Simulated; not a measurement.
Input and command of a calculation (plane waves; scalar-relativistic PAW potentials unless the input names others):

```yaml
crystal:
  lattice:
    - [4.8507754322, -0.2925092305, -0.4674123107]
    - [-0.2925092305, 4.77588006, 0.4666207845]
    - [-0.3100028101, 0.3094778445, 3.0010897172]
  atoms:
    - { symbol: Zn, position: [-0.0010252303, 3.9646e-05, -0.0015579748] }
    - { symbol: Zn, position: [0.4980443929, 0.4999889748, 0.4984702394] }
    - { symbol: F, position: [0.3034595869, 0.3003501488, -0.0051924265] }
    - { symbol: F, position: [0.200064355, 0.8056827071, 0.5033956988] }
    - { symbol: F, position: [0.6962140516, 0.696601259, 0.0027863976] }
    - { symbol: F, position: [0.8032428438, 0.1973372643, 0.5020980655] }
basis:
  ecutwfc: 420
kpoints:
  mp_grid: { grid: [6, 6, 8] }
hamiltonian:
  xc: pbesol
scf:
  occupations: { method: gaussian, width: 0.05 }
  mixing: { algorithm: broyden, beta: 0.7, ndim: 2 }
output:
  forces: true
  eigenvalues: true
  stress: true
```

```bash
dft run input.yaml --threads 1 --pin off --max-ram 2560MiB --backend cpu --events-out ev --progress --plain --runs-dir out
```

Abridged log:
```
Pseudopotentials: kind: paw
Pseudopotential: Zn, paw, valence charge 12, recommended cutoff 420 eV (normal)
Pseudopotential: F, paw, valence charge 7, recommended cutoff 420 eV (normal)
Functional definition: PBEsol
Crystal: 6 atoms, lattice volume = 67.961 Å³
Basis set: ecut = 420 eV, 1313 PW (Γ), exchange–correlation on 72×72×48 points (8 copies of the dense FFT grid, shifted against one another)
Bands: 32, of which v1, the nominal top of the filled ones, is band 26 counted from 1 (25 counted from 0)
Symmetry: 1 space group operations
Space group: P1 (ITA 1), of the structure as read, at distance tolerance 4.1e-5 Å
k-points: 148 of 288 (time reversal used)
Initial density: superposition of atomic densities (neutral atoms: chi_scale 0, normalization atom), corrected by the library's trained network
Initial wavefunctions: pseudopotential atomic-orbital guess
Functional: x = pbesol(κ = 0.804, μ = 0.12345679), c = pbesol(β = 0.046)
SCF iter   1: F=—  HF=-9765.220683 eV  |F-HF|=—  |Δ(HF+E_count)|=         —  Δρ=1.64e-2  dr2=1.11e-1  ethr=1.77e-3  ⟨swp⟩=6.3  Hψ=21058  notcnv=0
SCF iter   2: F=—  HF=-9765.191661 eV  |F-HF|=—  |Δ(HF+E_count)|=   2.90e-2  Δρ=7.46e-3  dr2=1.58e-2  ethr=2.13e-4  ⟨swp⟩=2.0  Hψ=10454  notcnv=0  defer=206  κ⁻¹=1.0e0(r=1)
SCF iter   3: F=—  HF=-9765.186917 eV  |F-HF|=—  |Δ(HF+E_count)|=   4.74e-3  Δρ=8.15e-4  dr2=3.77e-4  ethr=3.03e-5  ⟨swp⟩=2.0  Hψ=9039  notcnv=0  defer=58  κ⁻¹=2.0e-3(r=2)
automatic band count: iteration 3 solves 31 bands in place of 32: the levels show a gap, and the empty bands left out lie too high to hold charge; the band table lists the bands solved (type scf.n_extra_bands for more)
SCF iter   4: F=—  HF=-9765.186960 eV  |F-HF|=—  |Δ(HF+E_count)|=   4.30e-5  Δρ=2.82e-4  dr2=3.14e-5  ethr=7.25e-7  ⟨swp⟩=2.3  Hψ=7616  notcnv=0  defer=58  κ⁻¹=1.2e-2(r=2)
SCF iter   5: F=—  HF=-9765.186967 eV  |F-HF|=—  |Δ(HF+E_count)|=   7.72e-6  Δρ=2.28e-4  dr2=1.74e-5  ethr=6.05e-8  ⟨swp⟩=2.0  Hψ=7938  notcnv=0  defer=58  κ⁻¹=2.0e-1(r=2)
SCF iter   6: F=—  HF=-9765.186958 eV  |F-HF|=—  |Δ(HF+E_count)|=   9.58e-6  Δρ=4.17e-5  dr2=9.95e-7  ethr=3.35e-8  ⟨swp⟩=2.0  Hψ=7786  notcnv=0  defer=58  κ⁻¹=1.9e-2(r=2)
SCF iter   7: F=—  HF=-9765.186959 eV  |F-HF|=—  |Δ(HF+E_count)|=   1.34e-6  Δρ=3.15e-5  dr2=3.38e-7  ethr=1.92e-10  ⟨swp⟩=7.2  Hψ=22699  notcnv=0  κ⁻¹=5.6e-2(r=2)
SCF iter   8: F=-9765.186959 eV  HF=-9765.186959 eV  |F-HF|=3.26e-8  |Δ(HF+E_count)|=   1.03e-8  Δρ=1.24e-5  dr2=8.46e-8  ethr=1.92e-10  ⟨swp⟩=3.1  Hψ=20543  notcnv=0
SCF 1 converged in 8 iterations: F = -9765.186959 eV  dr2 = 8.46e-8
SCF converged after 8 iterations
Stability not checked: this state was not tested for a lower state beside it, because the mixer in use, unlike msr1, does not test its closes by its own steps (another_mixer; see scf.mixing.algorithm and scf.lower_state_search)
Free energy (F): -9765.186959 eV
Harris-Foulkes:  -9765.186959 eV  (|F-HF|=3.26e-8)
Internal energy: -9765.186959 eV  (E = F + TS)
E sigma→0 (E₀):  -9765.186959 eV
Fermi energy:    6.083526 eV
--- Forces (eV/Å), atoms counted from 1 ---
  atom   1  Zn     0.14948370    -0.22956083     0.27873801
  atom   2  Zn     0.01299530     0.00693193    -0.02702796
  atom   3  F      0.50089771     0.50050405     0.05907594
  atom   4  F      0.74263854    -0.81155822     1.14321001
  atom   5  F     -0.42115569    -0.43365998    -0.00679040
  atom   6  F     -0.98486387     0.96734754    -1.44719729
--- Stress (GPa, compression-positive) ---
        9.644704       6.785722       8.979994
        6.785722       9.922416      -9.492909
        8.979995      -9.492910      13.205688
  P = ⅓ Tr σ = 10.9243 GPa (109.243 kbar)
```

Apart from outputs and empty bands, the input differs from a reference run on usual settings in scf.mixing.algorithm: not typed → "broyden"; scf.mixing.beta: not typed → 0.7; scf.mixing.ndim: not typed → 2. The reference, at the same geometry (not necessarily relaxed), gave pressure 10.92 GPa, largest force 2.000 eV/Å, gap on the mesh 2.94 eV. This run converged in 8 SCF iterations (reference: 7) with an energy at zero smearing within 0.01 meV/atom of the reference's, pressure 10.92 GPa, largest force 2.000 eV/Å, gap on the mesh 2.94 eV.

Time: 31 s on 1 thread of Arm Neoverse V2 (shared host), peak memory 0.47 GiB.